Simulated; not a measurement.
From input file to script: Te₂Rh, space group P-3m1.

```yaml
crystal:
  lattice:
    - [3.92, 0.0, 0.0]
    - [-1.96, 3.39482, 0.0]
    - [0.0, 0.0, 5.41]
  atoms:
    - { symbol: Te, position: [0.3333333333333333, 0.6666666666666666, 0.25] }
    - { symbol: Te, position: [0.6666666666666666, 0.3333333333333333, 0.75] }
    - { symbol: Rh, position: [0.0, 0.0, 0.0] }
basis:
  ecutwfc: 517.016338673772
kpoints:
  mp_grid:
    grid: [8, 8, 5]
  band_path:
    path:
      - [0.0, 0.0, 0.0]
      - [0.5, 0.0, 0.0]
      - [0.33333, 0.33333, 0.0]
      - [0.0, 0.0, 0.5]
    npoints: 1
hamiltonian:
  xc: pbesol
scf:
  occupations:
    method: gaussian
    width: 0.05
output:
  fatbands: true
```

Script `te2rh.py`:
```python
from pathlib import Path
import sys

import dft as az
import pandas as pd
from pymatgen.core import Lattice, Structure
from pymatgen.io.ase import AseAtomsAdaptor

pmg_structure = Structure(
    Lattice([(3.92, 0.0, 0.0), (-1.96, 3.39482, 0.0), (0.0, 0.0, 5.41)]),
    ["Te", "Te", "Rh"],
    [
        (1 / 3, 2 / 3, 0.25),
        (2 / 3, 1 / 3, 0.75),
        (0.0, 0.0, 0.0),
    ],
)
cell = az.Crystal.from_ase(AseAtomsAdaptor.get_atoms(pmg_structure))

points = {"G": (0.0, 0.0, 0.0), "M": (0.5, 0.0, 0.0), "K": (0.33333, 0.33333, 0.0), "A": (0.0, 0.0, 0.5)}
calc = (
    cell.calculation()
    .occupations("Gaussian", width=0.05)
    .basis(19 * az.Ha)
    .kpoints(8, 8, 5)
    .functional("pbesol")
    .band_structure(list(points.values()), intervals=1)
    .fat_bands()
)
try:
    done = calc.run()
except az.NonConvergedError as error:
    sys.exit(f"no convergence: {error}")
except az.RefusalError as error:
    sys.exit(f"input refused: {error}")
summary = done.report
file = Path(done.write_results("results")) / "fatbands.tsv"
names = file.read_text().splitlines()[0].lstrip("# ").split("\t")
table = pd.read_csv(file, sep="\t", comment="#", names=names)
near = table[table.e_minus_ef.abs() < 4]
for ik, label in enumerate(points):
    print(label)
    for _, row in near[near.ik == ik].iterrows():
        main = row[names[4:]].astype(float).nlargest(2)
        print(f"   band {int(row.band):3d} {row.e_minus_ef:7.3f} eV  " + ", ".join(f"{k} {v:.2f}" for k, v in main.items()))
```

```console
$ python te2rh.py
G
   band  19  -2.149 eV  rh2_l2_4D 0.99, te0_l2_4D 0.00
   band  20  -2.149 eV  rh2_l2_4D 0.99, te0_l2_4D 0.00
   band  21  -1.099 eV  rh2_l2_4D 0.77, te0_l1_5P 0.09
   band  22   0.532 eV  te0_l1_5P 0.48, te1_l1_5P 0.48
   band  23   0.532 eV  te0_l1_5P 0.48, te1_l1_5P 0.48
   band  24   2.062 eV  te0_l1_5P 0.48, te1_l1_5P 0.48
   band  25   2.268 eV  te0_l1_5P 0.33, te1_l1_5P 0.33
   band  26   2.268 eV  te0_l1_5P 0.33, te1_l1_5P 0.33
   band  27   3.884 eV  te0_l1_5P 0.01, te1_l1_5P 0.01
M
   band  17  -3.708 eV  rh2_l2_4D 0.73, te0_l1_5P 0.13
   band  18  -3.602 eV  rh2_l2_4D 0.61, te0_l1_5P 0.17
   band  19  -3.169 eV  te0_l1_5P 0.47, te1_l1_5P 0.47
   band  20  -2.900 eV  te0_l1_5P 0.48, te1_l1_5P 0.48
   band  21  -2.354 eV  te0_l1_5P 0.49, te1_l1_5P 0.49
   band  22  -1.752 eV  rh2_l2_4D 0.99, te0_l1_5P 0.00
   band  23  -1.676 eV  rh2_l2_4D 0.94, te0_l1_5P 0.01
   band  24  -1.196 eV  rh2_l2_4D 0.60, rh2_l0_5S 0.13
   band  25   1.376 eV  rh2_l2_4D 0.40, te0_l1_5P 0.22
   band  26   3.336 eV  te0_l1_5P 0.36, te1_l1_5P 0.36
K
   band  19  -3.212 eV  rh2_l2_4D 0.44, te0_l1_5P 0.26
   band  20  -3.212 eV  rh2_l2_4D 0.44, te0_l1_5P 0.26
   band  21  -1.946 eV  rh2_l2_4D 0.96, rh2_l0_5S 0.02
   band  22  -1.556 eV  te0_l1_5P 0.48, te1_l1_5P 0.48
   band  23  -0.632 eV  rh2_l2_4D 0.53, te0_l1_5P 0.22
   band  24  -0.632 eV  rh2_l2_4D 0.53, te0_l1_5P 0.22
   band  25   0.857 eV  rh2_l2_4D 0.50, te0_l1_5P 0.19
   band  26   0.858 eV  rh2_l2_4D 0.50, te0_l1_5P 0.19
A
   band  18  -3.536 eV  rh2_l2_4D 0.57, te0_l1_5P 0.16
   band  19  -2.175 eV  rh2_l2_4D 0.98, te0_l2_4D 0.00
   band  20  -2.175 eV  rh2_l2_4D 0.98, te0_l2_4D 0.00
   band  21  -1.724 eV  te0_l1_5P 0.44, te1_l1_5P 0.44
   band  22  -0.044 eV  te0_l1_5P 0.49, te1_l1_5P 0.49
   band  23  -0.044 eV  te0_l1_5P 0.49, te1_l1_5P 0.49
   band  24   0.094 eV  rh2_l2_4D 0.38, te0_l1_5P 0.19
   band  25   3.210 eV  te0_l1_5P 0.35, te1_l1_5P 0.35
   band  26   3.210 eV  te0_l1_5P 0.35, te1_l1_5P 0.35
```

Reading the output:
- For a metal this k-point mesh is coarse: on a finer one energies can move by several to tens of meV an atom and pressures by half a GPa or more, differences at one mesh by less.
- Of the deposited cell: the entry's cell lengths or inner coordinates differ somewhat from later room-temperature determinations.
- The starting cell is as deposited in a crystallographic database; the results hold for this polymorph, which needn't be the stable one.
- Levels are Kohn-Sham eigenvalues on this mesh, without spin-orbit coupling.
- Energies are less the Fermi level and bands count from 0. Only the largest channels are printed, equivalent atoms hold more, and in degenerate sets the split between sites is arbitrary; shells that the potentials lack have no channel.
- The whole script took 8.9 s on 1 thread of Intel(R) Xeon(R) Platinum 8375C CPU @ 2.90GHz (Ice Lake), with other jobs on the host, peak memory 0.56 GiB.

(Lines on the test bed's own set-up are left out of the output.)
